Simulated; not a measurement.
LaP, DFT, r2SCAN, all-electron PAW with datasets made for the crystal, scalar-relativistic, run on 1 thread of Arm Neoverse V1 on a shared host.

The cell is the one relaxed in the Materials Project (mp-2384), not relaxed further here; entries there can be hypothetical. The listed cell was then made from it by scaling, straining or moving an atom.

Command: `dft run input.yaml --threads 1 --pin off --max-ram 2048MiB --backend cpu --events-out ev --progress --plain --runs-dir out`

```yaml
crystal:
  lattice:
    - [0.0, 3.0332503348, 3.0332503348]
    - [3.0332503348, 0.0, 3.0332503348]
    - [3.0332503348, 3.0332503348, 0.0]
  atoms:
    - { symbol: La, position: [0.0, 0.0, 0.0] }
    - { symbol: P, position: [0.467032065, 0.532967935, 0.532967935] }
kpoints:
  mp_grid: { grid: [12, 12, 12] }
scf:
  occupations: { method: fermi_dirac, width: 0.05 }
hamiltonian:
  xc: r2scan
  pseudopotentials: { kind: all_electron, datasets: crystal }
output:
  forces: true
  stress: true
  eigenvalues: true
  efg: { contact_densities: true }
```

(1) How large is the problem that the program sets up?

(2) About how long does it take, and how much memory does it use?

(3) And the same cell and mesh by LAPW (all electrons), asked for forces, stress, eigenvalues, on the same hardware?

(4) And the same cell and mesh by PAW with the default files, asked for forces, stress, eigenvalues, efg, write_density, write_potential, elf, on the same hardware?

## Answers

(1) 163 irreducible k-points, 459 plane waves at Γ, 12 bands.

(2) 63 s of wall time for 11 SCF iterations, with a peak of 0.83 GiB. Times on shared machines scatter by tens of per cent.

(3) 55 s, peak memory 0.49 GiB.

(4) 47 s, peak memory 0.63 GiB.
